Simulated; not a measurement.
**Ga2AsP under changes of volume**

One of the cells (21.461 Å³/atom); the others are scaled copies at fixed shape and fractional positions:

```
As Ga P
1.0
     1.96511    1.13456    6.41726
    -1.96511    1.13456    6.41726
     0.00000   -2.26911    6.41726
As Ga P
1 2 1
Direct
  0.87507 0.87507 0.87507
  0.49751 0.49751 0.49751
  0.00244 0.00244 0.00244
  0.37498 0.37498 0.37498
```

The cell comes from a database or a generator and needn't be the stable form of this composition.

| Property | Result |
| --- | --- |
| Program | unnamed code |
| Functional | r2SCAN |
| Potentials or basis | built-in PAW |
| Cutoff | 500 eV (not typed: the program's choice for these potentials) |
| k mesh | 8 × 8 × 8 |
| Occupations | fermi-dirac, width 0.05 eV |
| Spin | no spin polarisation |

```csv
volume (Å³/atom),energy over the lowest point (meV/atom),pressure (GPa),gap on the mesh (eV),largest force (eV/Å)
20.174,21.70,5.7,1.60,0.069
20.603,9.31,3.6,1.63,0.050
21.032,2.27,1.7,1.57,0.033
21.461,0.00,0.0,1.46,0.016
21.890,2.02,-1.5,1.33,0.017
22.320,7.87,-2.8,1.19,0.020
22.749,?,?,?,?
```

Problem. What does the run at 22.749 Å³/atom give?

Solution. Energy over the lowest point 17.15 meV/atom; pressure -4.1 GPa; gap on the mesh 1.04 eV; largest force 0.027 eV/Å.

Worked out: A Birch-Murnaghan fit of order 3 (a polynomial in V^(-2/3)) to the other rows has its minimum at 21.47 Å³/atom with B0 = V·E''(V) = 80 GPa and B' = 4.6 at fixed shape and positions, which overstates the stiffness. It gives 17.14 meV/atom at 22.749 Å³/atom, against the run's 17.15, and -dE/dV = -4.1 GPa, against -4.1. A parabola through the other rows of the gap, of slope -11.5 eV per unit of ln V there, extrapolates to 0.98 eV, against the run's 1.04.

Energies are extrapolated to zero smearing.

Caveats: the PAW data sets come from PBE, with cores solved anew for the run's functional, which leaves a small shift of forces and pressure.

A mesh can miss the band edges. Spin-orbit coupling on As, Ga is left out.

Run times: 7 timed runs behind this (r2SCAN single point; inputs of 4 atoms) needed 16 to 27 s of wall time each (median 18 s), on one thread of Intel Xeon at 2.3 GHz. Launch command: `dft run input.yaml --threads 1 --pin off --max-ram 3584MiB --backend cpu --events-out ev --progress --plain --runs-dir out`. The hosts were shared, and the program was a development build.
